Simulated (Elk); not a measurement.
**Eu: computed DOS**

Space group Cmcm (No. 63). a = 3.994 Å, b = 6.959 Å, c = 6.341 Å, α = 90.00°, β = 90.00°, γ = 90.00°
```csv
atom,site,symmetry,x,y,z
Eu,4c,m2m,0.0000,0.1631,0.2500
```

The runs use the primitive cell with vectors (1.997, -3.480, 0.000), (1.997, 3.480, 0.000), (0.000, 0.000, 6.341) Å, to which the k mesh refers.

Structure from Materials Project entry mp-21462 (possibly hypothetical), not relaxed further.

Semilocal functionals without a Hubbard term describe localised f shells poorly; where the shell is localised, the real material differs.

Runs of this kind can end on a higher state of the open shell or of the magnetic order, so this needn't be the ground state of the method.

No spin–orbit coupling, which matters for the heavy atoms here.

Level of theory: DFT, PBE, all-electron APW+lo, Dirac cores, scalar-relativistic bands (Elk 11.2.3 with local patches).

Settings: a Γ-centred 10×10×5 k mesh, Fermi–Dirac smearing of 0.0816 eV, R·Kmax = 8 on the mean sphere radius, lmax = 10, spin-polarised from start moments Eu1 up, Eu2 up, ending with a cell moment of 15.43 μB; no run of a second program bears this one out, and levels, gaps and moments can depend on Elk's basis and start.

States per eV and cell, averaged over 0.4 eV, from -4.4 to 3.9 eV, with energies (bin centres) from the Fermi level; empty bins are left out. The partial columns, the largest 5 alone, are parts inside the muffin-tin spheres by angular momentum, or the part between the spheres (interstitial), summed over atoms of an element and both spins.

```
E (eV)  spin-up  spin-down   Eu f  interstitial  Eu d  Eu p  Eu s
  -4.3     0.03       0.00   0.00          0.03  0.00  0.00  0.01
  -3.9     0.11       0.00   0.00          0.09  0.00  0.00  0.02
  -3.5     0.19       0.00   0.00          0.15  0.00  0.00  0.03
  -3.1     0.25       0.03   0.00          0.22  0.00  0.01  0.05
  -2.7     0.31       0.10   0.00          0.32  0.01  0.01  0.06
  -2.3     0.44       0.18   0.00          0.48  0.02  0.02  0.09
  -2.0     0.69       0.24   0.01          0.70  0.07  0.03  0.12
  -1.6     1.00       0.29   0.05          0.92  0.14  0.04  0.14
  -1.2     2.23       0.41   1.10          1.13  0.23  0.05  0.13
  -0.8    24.44       0.63  22.66          1.87  0.36  0.07  0.11
  -0.4    12.52       0.91  11.03          1.71  0.48  0.08  0.11
   0.0     2.13       1.03   0.28          1.92  0.75  0.13  0.08
   0.4     1.66       1.06   0.16          1.68  0.72  0.11  0.05
   0.7     1.21       1.16   0.08          1.43  0.75  0.09  0.02
   1.1     2.30       2.15   0.12          2.62  1.51  0.18  0.02
   1.5     2.15       1.67   0.10          2.14  1.42  0.14  0.02
   1.9     1.97       1.37   0.10          1.72  1.41  0.09  0.02
   2.3     1.23       2.38   0.18          1.84  1.47  0.10  0.02
   2.7     0.76       2.03   0.20          1.31  1.20  0.06  0.01
   3.1     1.07       2.11   0.34          1.31  1.47  0.05  0.01
   3.4     1.13       3.28   1.95          1.10  1.32  0.03  0.01
   3.8     1.42      16.11  14.70          1.35  1.41  0.04  0.02
```

Question: Which of the resolved shells contributes most within 0.3 eV of the Fermi level?

Answer: Eu d, with 24 % of all states there; Eu f follows with 8 %.

Question: Where is the centre of the filled Eu f states between -15 eV and the top of the filled states?

Answer: -0.71 eV from the Fermi level.

Run time: the Elk run behind this (2 atoms in its input) took 6.6 min on one thread (processor not recorded).
